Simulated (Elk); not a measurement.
**Tl: equation of state with PBE**

Crystal: Tl.

```
Tl
1.0
     0.00000    2.46634    2.46634
     2.46634    0.00000    2.46634
     2.46634    2.46634    0.00000
Tl
1
Direct
  0.00000 0.00000 0.00000
```

This isn't the form of Tl at room conditions, which is hcp.

* Program: Elk 11.2.3 (patched build)
* Task: equation of state
* Functional: PBE
* Potentials or basis: APW+lo with extra local orbitals
* rgkmax: 8
* k mesh: 9 × 9 × 9
* Occupations: fermi-dirac, width 0.05 eV
* Spin: no spin polarisation

* Equilibrium volume: 31.31 Å³/atom (rough: see the caveat)
* Bulk modulus: 13.3 GPa (rough)

Energy against volume, from the lowest point:
| volume (Å³/atom) | energy (meV/atom) |
| --- | --- |
| 28.204 | 26.22 |
| 28.805 | 15.79 |
| 29.405 | 7.99 |
| 30.005 | 3.38 |
| 30.605 | 2.66 |
| 31.205 | 0.00 |
| 31.805 | 1.27 |

All runs of the series together: 42 s on 4 threads of Intel(R) Xeon(R) 6975P-C (Granite Rapids), with other jobs on the host.

Caveat: the basis is too light for moduli; the fit is doubtful: noisy points or a state that changes with volume. The run has no spin-orbit coupling, so splittings on Tl are missing.
